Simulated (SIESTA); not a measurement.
NiO2:

```
Ni O
1.0
     1.40213    0.80952    6.97429
    -1.40213    0.80952    6.97429
     0.00000   -1.61904    6.97429
Ni O
1 2
Direct
  0.00000 0.00000 0.00000
  0.37879 0.37879 0.37879
  0.62121 0.62121 0.62121
```

The cell comes from a database or a generator and needn't be the stable form of this composition.

Base run:

| Item | Value |
| --- | --- |
| Program | SIESTA 5.4.2 |
| Functional | PBE |
| Potentials or basis | PseudoDojo 0.4 standard (PBE files) |
| Basis | DZP (energy shift 0.003 Ry; two zetas on semicore shells) |
| Grid cutoff | 800 Ry |
| Energy shift | 0.003 Ry |
| k mesh | 11 × 11 × 11 |
| Occupations | fermi-dirac, width 0.05 eV |
| Spin | collinear spin, ferromagnetic start |
| Starting moments | [1.0, 0.0, 0.0] μB |
| Fixed moment | 1 μB |

Its results: pressure 6.5 GPa; largest force 0.432 eV/Å.

Question: The run is repeated on the same cell with these changes: fixed moment from 1 μB to 0 μB. What comes out?

Answer: Pressure 2.6 GPa; largest force 0.306 eV/Å.

Caveats: short orbitals over semicore shells can move pressures by several GPa; the basis of atomic orbitals isn't converged, which shifts pressures, moduli and gaps; the total moment is fixed, so each spin has its own Fermi level; a cell with one magnetic atom can't hold antiferromagnetic order, which such compounds often take (some runs).

Cost: of two timed runs behind this (PBE single point; inputs of 3 atoms), the shorter took 5.2 min of wall time and the longer 5.5 min, on one thread of Arm Neoverse V2. Launch command: `siesta < NiO2.fdf > NiO2.out 2>&1`. The hosts were shared, so the times are rough.
